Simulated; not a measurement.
# Al2O3 (R-3): band structure with BLYP

Aim: the band structure of Al2O3 with BLYP.

Everything below comes from runs of the program. Logs are shortened: lines on timing, memory, paths and dates and some standing lists are left out, and cuts for length are marked.

## (1) The crystal as given

It takes space group R-3 (No. 148, trigonal). The conventional cell has a = 4.798 Å, b = 4.798 Å, c = 13.388 Å, α = 90.00°, β = 90.00°, γ = 120.00°. Around Al (site symmetry 3) lie 6 O at 1.83 to 2.00 Å. Around Al (site symmetry -3) lie 6 O at 1.92 Å. Al (site symmetry -3) has 6 O at 1.91 Å as nearest neighbours. O (site symmetry 1) is surrounded by 4 Al at 1.83 to 2.00 Å.

Measurements of this composition are mostly on another form, of space group No. 167.

## (2) Band structure, BLYP

input.yaml

```yaml
crystal:
  lattice:
    - [2.3988000139, 1.3849478338, 4.4627087]
    - [-2.3988000139, 1.3849478338, 4.4627087]
    - [0.0, -2.7698956675, 4.4627087]
  atoms:
    - { symbol: Al, position: [0.69319815, 0.69319815, 0.69319815] }
    - { symbol: Al, position: [0.30680185, 0.30680185, 0.30680185] }
    - { symbol: Al, position: [0.5, 0.5, 0.5] }
    - { symbol: Al, position: [0.0, 0.0, 0.0] }
    - { symbol: O, position: [0.10797252, 0.39603771, 0.72036147] }
    - { symbol: O, position: [0.27963853, 0.89202748, 0.60396229] }
    - { symbol: O, position: [0.60396229, 0.27963853, 0.89202748] }
    - { symbol: O, position: [0.39603771, 0.72036147, 0.10797252] }
    - { symbol: O, position: [0.72036147, 0.10797252, 0.39603771] }
    - { symbol: O, position: [0.89202748, 0.60396229, 0.27963853] }
hamiltonian:
  xc: blyp
  pseudopotentials: { kind: paw }
kpoints:
  mp_grid: { grid: [7, 7, 7] }
  band_path:
    path:
      - [[0.0, 0.0, 0.0], [0.5, 0.0, 0.0], [0.5, 0.2308730922, -0.2308730922]]
      - [[0.7691269078, 0.5, 0.2308730922], [0.5, 0.5, 0.5], [0.0, 0.0, 0.0], [0.3654365461, 0.0, -0.3654365461]]
      - [[0.6345634539, 0.3654365461, 0.0], [0.5, 0.5, 0.0], [0.6345634539, 0.6345634539, 0.2308730922], [0.5, 0.5, 0.5]]
      - [[0.5, 0.0, 0.0], [0.7691269078, 0.3654365461, 0.3654365461]]
    npoints: 10
scf:
  occupations: { method: fermi_dirac, width: 0.05 }
  n_extra_bands: 25
output:
  forces: true
  stress: true
  eigenvalues: true
  fatbands: false
  write_density: true
  write_potential: true
  elf: true
  volumetric_format: npy
```

Potentials or basis: built-in PAW.

The run is started by

```sh
$ dft run input.yaml --threads 4 --pin off --max-ram 11264MiB --backend cpu --events-out ev --progress --plain --runs-dir out
```

The program printed:

```text
Warning: RAYON_NUM_THREADS=4 ignored (pool sized by the plan → 4); use --threads N
scf.n_extra_bands = 25 over 24 filled bands (N_el = 48.0): the run solves 49 bands
Engine: dft, aarch64-unknown-linux-gnu
Pseudopotentials: kind: paw
Pseudopotential: Al, paw, valence charge 3, recommended cutoff 420 eV (normal), Al.paw
Pseudopotential: O, paw, valence charge 6, recommended cutoff 420 eV (normal), O.paw
Functional definition: BLYP
  parameter beta = 0.0042
  parameter a = 0.04918
  parameter b = 0.132
  parameter c = 0.2533
  parameter d = 0.349
  exchange = b88_x(beta = beta)
  correlation = lyp_c(a = a, b = b, c = c, d = d)
Crystal: 10 atoms, lattice volume = 88.956 Å³
Basis set: ecut = 420 eV, 1725 PW (Γ), exchange–correlation on 72×72×72 points (8 copies of the dense FFT grid, shifted against one another)
Bands: 49, of which v1, the nominal top of the filled ones, is band 24 counted from 1 (23 counted from 0)
Symmetry: 6 space group operations
Space group: R-3 (ITA 148), of the structure as read, at distance tolerance 4.5e-5 Å
k-points: 60 of 343
Non-local potential: Al, projectors of the file, l = 0: 2, l = 1: 2, l = 2: 1
Non-local potential: O, projectors of the file, l = 0: 2, l = 1: 2, l = 2: 1
PAW form: soft (Blöchl's): semilocal exchange-correlation on the pseudo side does not see the compensation charge
PAW frozen core: Al, regenerated for the run's functional, and the local potential with it (the file was generated under x = pbe(κ = 0.804, μ = 0.2195149727645171), c = pbe(β = 0.06672455060314922))
PAW frozen core: O, regenerated for the run's functional, and the local potential with it (the file was generated under x = pbe(κ = 0.804, μ = 0.2195149727645171), c = pbe(β = 0.06672455060314922))
PAW one-centre angular grid: Al, 110 points (default); XC on 64 Gauss nodes
PAW one-centre angular grid: O, 110 points (default); XC on 64 Gauss nodes
Initial density: superposition of atomic densities (neutral atoms: chi_scale 0, normalization atom), corrected by the library's trained network
Initial wavefunctions: pseudopotential atomic-orbital guess
Functional: x = b88, c = lyp
SCF iter   1: F=—  HF=-5594.299965 eV  |F-HF|=—  |Δ(HF+E_count)|=         —  Δρ=2.06e-2  dr2=2.51e-1  ethr=1.77e-3  ⟨swp⟩=5.9  Hψ=14470  notcnv=0  defer=496
preconditioner: auto → Resta (q_TF=auto, 2.462 Å⁻¹)  ε∞=2.7  [insulator: Δε(μ)=6.427 eV  Ē_g=21.010 eV  σ=0.050 eV  W_gap=1.00  n_scr=20 (ndim 8)  ℏωp=27.3 eV  f_vac=0.004  D(μ)=0.00/eV (n_scr^D=0)  ε∞_Penn≈2.7]
SCF iter   2: F=—  HF=-5594.231079 eV  |F-HF|=—  |Δ(HF+E_count)|=   6.89e-2  Δρ=6.51e-3  dr2=2.96e-2  ethr=5.23e-4  ⟨swp⟩=3.0  Hψ=4615  notcnv=0  defer=1122
SCF iter   3: F=—  HF=-5594.223992 eV  |F-HF|=—  |Δ(HF+E_count)|=   7.09e-3  Δρ=1.03e-3  dr2=5.69e-4  ethr=6.17e-5  ⟨swp⟩=2.0  Hψ=3291  notcnv=0  defer=1122
SCF iter   4: F=—  HF=-5594.224204 eV  |F-HF|=—  |Δ(HF+E_count)|=   2.12e-4  Δρ=6.43e-5  dr2=2.12e-6  ethr=1.19e-6  ⟨swp⟩=2.0  Hψ=3049  notcnv=0  defer=1122
SCF iter   5: F=—  HF=-5594.224186 eV  |F-HF|=—  |Δ(HF+E_count)|=   1.72e-5  Δρ=1.85e-5  dr2=1.61e-7  ethr=4.41e-9  ⟨swp⟩=2.0  Hψ=3244  notcnv=0  defer=1122
SCF iter   6: F=-5594.224187 eV  HF=-5594.224187 eV  |F-HF|=1.91e-9  |Δ(HF+E_count)|=   1.75e-7  Δρ=2.53e-6  dr2=3.85e-9  ethr=2.08e-10  ⟨swp⟩=16.1  Hψ=23392  notcnv=0
SCF 1 converged in 6 iterations: F = -5594.224187 eV  dr2 = 3.85e-9
NSCF: frozen V_eff on 94 k-points
SCF converged after 6 iterations
Free energy (F): -5594.224187 eV
Harris-Foulkes:  -5594.224187 eV  (|F-HF|=1.91e-9)
Internal energy: -5594.224187 eV  (E = F + TS)
E sigma→0 (E₀):  -5594.224187 eV
Fermi energy:    10.535294 eV
--- Per-component energies (eV) ---
  E_band       = 51.172855
  E_kinetic    = 1188.031951
  E_local      = -2161.488892  (includes V_loc(G=0)·N_el)
  E_nonlocal   = 330.800973
  E_hartree    = 809.798137
  E_xc         = -606.663261
  E_vxc        = -686.681510  (∫ρ·V_xc dr)
  E_paw        = -2857.413184  (= ΣΔE_a)
  E_vpaw       = -239.100567  (= ΣTr[D̂ρ^β])
  E_aug_tail   = 0.015564  (compensation charges beyond the density's cutoff)
  E_ewald      = -2297.370271
  E_core_change = 0.064796  (= ΣΔE_core)
  E_smearing   = -0.000000  (= −TS)
  E_closure    = -0.000000  (closes the sum)
  Σ components = -5594.224187   (vs F -5594.224187, Δ=0.00e0)
--- Forces (eV/Å), atoms counted from 1 ---
  atom   1  Al    -0.00000000     0.00000000     0.19516622
  atom   2  Al     0.00000000    -0.00000000    -0.19516622
  atom   3  Al     0.00000000     0.00000000     0.00000000
  atom   4  Al     0.00000000     0.00000000     0.00000000
  atom   5  O     -0.04119130    -0.10067694     0.20306406
  atom   6  O     -0.10778444    -0.01466576    -0.20306406
  atom   7  O      0.06659314    -0.08601118    -0.20306406
  atom   8  O     -0.06659314     0.08601118     0.20306406
  atom   9  O      0.10778444     0.01466576     0.20306406
  atom  10  O      0.04119130     0.10067694    -0.20306406
  max |Σ_I F_I| component: 2.78e-17 eV/Å
--- Stress (GPa, compression-positive) ---
       11.890960      -0.000026      -0.000000
        0.000026      11.890960      -0.000000
       -0.000000      -0.000000      11.064930
  P = ⅓ Tr σ = 11.6156 GPa (116.156 kbar)
--- Band table (eV; the first three rows and the last of 60) ---
  k-point 0: bands = ["-11.7936", "-9.4407", "-9.1067", "-9.1067", "-9.0932", "-9.0932", "0.7785", "1.8827", "2.3196", "2.3196", "2.5920", "2.9262", "2.9262", "4.2623", "4.5428", "5.9092", "5.9092", "6.3147", "6.3147", "6.5248", "6.5248", "7.2445", "7.2694", "7.2694", "13.5870", "16.5740", "18.2754", "19.2590", "19.2590", "19.2798", "19.8083", "20.3265", "20.3265", "20.5223", "21.4381", "21.9540", "21.9540", "22.1199", "22.1199", "23.5272", "23.6979", "24.2510", "24.5050", "24.5050", "25.7122", "25.7122", "27.9123", "28.2019", "28.2019"]
  k-point 1: bands = ["-11.6937", "-9.4789", "-9.2938", "-9.2452", "-9.0157", "-8.9804", "0.8403", "1.7561", "2.1135", "2.2714", "2.7930", "3.1114", "3.2625", "4.5251", "4.8670", "5.6142", "5.7751", "6.1883", "6.3155", "6.3614", "6.4181", "7.0186", "7.2343", "7.2731", "14.0310", "16.8704", "17.8925", "18.8333", "19.0765", "19.2830", "19.7562", "20.1985", "20.5087", "20.8597", "21.2110", "21.8734", "21.9080", "22.0680", "22.3918", "23.2451", "23.5504", "23.9013", "24.7080", "24.9980", "25.0828", "25.8676", "27.1932", "27.5176", "28.2087"]
  k-point 2: bands = ["-11.4074", "-9.8388", "-9.3767", "-9.3065", "-9.0106", "-8.9327", "0.9962", "1.4709", "2.1979", "2.3936", "2.7344", "3.7412", "3.9510", "4.8708", "5.1426", "5.2224", "5.4608", "5.6972", "6.0116", "6.2792", "6.4217", "6.7604", "7.1485", "7.2031", "15.0428", "17.3386", "17.3952", "18.0932", "18.6566", "19.0890", "19.6765", "19.9087", "20.3542", "20.8515", "21.2216", "21.7773", "21.8520", "22.2885", "22.7033", "22.8690", "23.2982", "23.8358", "24.3051", "24.9107", "25.3738", "26.2326", "26.4925", "27.0671", "28.2624"]
  k-point 59: bands = ["-11.3099", "-10.0414", "-9.3777", "-9.3071", "-8.9787", "-8.9385", "1.3821", "1.9322", "2.6212", "2.8426", "3.1835", "3.2850", "3.7408", "4.3549", "4.6127", "5.0327", "5.2928", "5.5567", "5.9834", "6.0575", "6.3395", "6.4275", "7.0280", "7.1722", "16.0107", "16.2339", "17.9752", "18.7838", "19.2387", "19.6429", "19.6740", "19.9738", "20.4932", "20.6082", "20.8151", "21.8552", "21.9476", "22.3353", "22.4032", "22.9762", "23.5587", "23.7885", "23.9771", "24.4513", "24.5667", "25.2093", "27.5852", "27.6594", "28.6748"]
```

Wall time 7.6 s (4 threads of Arm Neoverse V2, shared host); peak memory 0.52 GiB.

What came out:

| Property | Result |
| --- | --- |
| Free energy | -5594.2242 eV |
| Pressure | 11.6 GPa |
| Largest force | 0.230 eV/Å |
| Band gap on the k mesh | 6.30 eV, indirect (least direct gap 6.32 eV) |
| Band gap along the path | 6.30 eV, indirect (least direct gap 6.32 eV) |

Forces in eV/Å, atoms in the order of the input:
```
Al   0.000  0.000  0.195
Al   0.000  0.000 -0.195
Al   0.000  0.000  0.000
Al   0.000  0.000  0.000
O   -0.041 -0.101  0.203
O   -0.108 -0.015 -0.203
O    0.067 -0.086 -0.203
O   -0.067  0.086  0.203
O    0.108  0.015  0.203
O    0.041  0.101 -0.203
```

Levels at the corners of the path, in eV from the valence-band top:
| point | band 22 | band 23 | band 24 | band 25 | band 26 | band 27 |
| --- | --- | --- | --- | --- | --- | --- |
| Γ | -0.05 | -0.02 | -0.02 | 6.30 | 9.28 | 10.98 |
| L | -0.87 | -0.22 | -0.22 | 9.33 | 9.47 | 9.69 |
| B1 | -0.77 | -0.50 | -0.29 | 9.42 | 9.71 | 10.05 |
| B | -0.77 | -0.50 | -0.29 | 9.42 | 9.71 | 10.05 |
| Z | -0.80 | -0.07 | -0.07 | 8.47 | 8.62 | 10.68 |
| Γ | -0.05 | -0.02 | -0.02 | 6.30 | 9.28 | 10.98 |
| X | -0.70 | -0.43 | -0.31 | 9.19 | 9.69 | 9.92 |
| Q | -0.70 | -0.43 | -0.31 | 9.19 | 9.69 | 9.92 |
| F | -0.74 | -0.43 | -0.39 | 9.54 | 9.56 | 10.17 |
| P1 | -0.73 | -0.59 | -0.32 | 9.70 | 9.73 | 10.10 |
| Z | -0.80 | -0.07 | -0.07 | 8.47 | 8.62 | 10.68 |
| L | -0.87 | -0.22 | -0.22 | 9.33 | 9.47 | 9.69 |
| P | -0.73 | -0.59 | -0.32 | 9.70 | 9.73 | 10.10 |

Caveat: the pressure holds a Pulay correction of +1.0 GPa for the finite cutoff; the PAW data sets come from PBE, with cores solved anew for the run's functional, which leaves a small shift of forces and pressure. A hybrid or GW would open this gap; BLYP tends to underestimate it.
